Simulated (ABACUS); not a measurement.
TaRu: equation of state with PBE

TaRu:

```
Ta Ru
1.0
     3.05300    0.00000    0.00000
     0.00000    3.05300    0.00000
     0.00000    0.00000    3.38900
Ta Ru
1 1
Cartesian
  1.5265 1.5265 1.6945
  0.0000 0.0000 0.0000
```

```
Program             : ABACUS 3.10.1
Task                : equation of state
Functional          : PBE
Potentials or basis : PseudoDojo NC SR 0.4.1 PBE standard
Cutoff              : 1143 eV
Density cutoff      : 4572 eV
Basis               : plane waves
k mesh              : 9 × 9 × 8
Occupations         : fermi-dirac, width 0.05 eV
Spin                : no spin polarisation
```

| Property | Result |
| --- | --- |
| Equilibrium volume | 16.01 Å³/atom |
| Bulk modulus at fixed shape and positions | 253 GPa |
| Pressure derivative of the bulk modulus | 4.3 |

Energy against volume, from the lowest point:
| volume (Å³/atom) | energy (meV/atom) |
| --- | --- |
| 14.846 | 75.17 |
| 15.162 | 38.12 |
| 15.478 | 14.08 |
| 15.794 | 1.76 |
| 16.110 | 0.00 |
| 16.426 | 7.75 |
| 16.742 | 24.07 |

All runs of the series together: 71 s on 4 threads of Intel(R) Xeon(R) 6975P-C (Granite Rapids), on a shared host.

Caveat: the cell was scaled at fixed shape and fractional positions, which overstates the stiffness of a crystal with free parameters, most of all of layers and chains. The run has no spin-orbit coupling, so splittings on Ta are missing.
